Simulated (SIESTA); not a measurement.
The system is SbAs.

```
CELL_PARAMETERS angstrom
2.03271 1.17359 3.71659
-2.03271 1.17359 3.71659
0.00000 -2.34718 3.71659
ATOMIC_POSITIONS crystal
Sb 0.77090 0.77090 0.77090
As 0.22910 0.22910 0.22910
```

The cell is a database's computed one.

Base run:

| Item | Value |
| --- | --- |
| Program | SIESTA 5.4.2 |
| Functional | PBE |
| Potentials or basis | PseudoDojo 0.4 standard (PBE files) |
| Basis | DZP (energy shift 0.002 Ry) |
| Grid cutoff | 500 Ry |
| Energy shift | 0.002 Ry |
| k mesh | 8 × 8 × 8 |
| Occupations | fermi-dirac, width 0.05 eV |
| Spin | no spin polarisation |

Its results: band gap on the k mesh none (metal or under the smearing width); pressure 3.4 GPa; largest force 0.488 eV/Å.

Problem. The run is repeated on the same cell with these changes: functional from PBE to BLYP. What comes out?

Solution. Band gap on the k mesh none (metal or under the smearing width); pressure 7.7 GPa; largest force 0.478 eV/Å.

BLYP binds less tightly than PBE, so the same cell stands under more pressure.

Caveats: semicore shells carry a single zeta, which can move pressures by several GPa and volumes by a few percent; the basis of atomic orbitals isn't converged, which shifts pressures, moduli and gaps; the potentials were made for another functional, which shifts forces and pressure (some runs); spin-orbit coupling is left out, which moves the levels of the heavy elements (some runs).

Wall time of the runs with 2 atoms in the input: PBE single point, 29 s on one thread of Arm Neoverse V2; BLYP band structure, 33 s on one thread of Intel Xeon Platinum 8488C (Sapphire Rapids). Launch command of the longer: `siesta SbAs.fdf > SbAs.out 2>&1`. Each time covers all that its run computed. The hosts were shared with other jobs, which can slow a run.
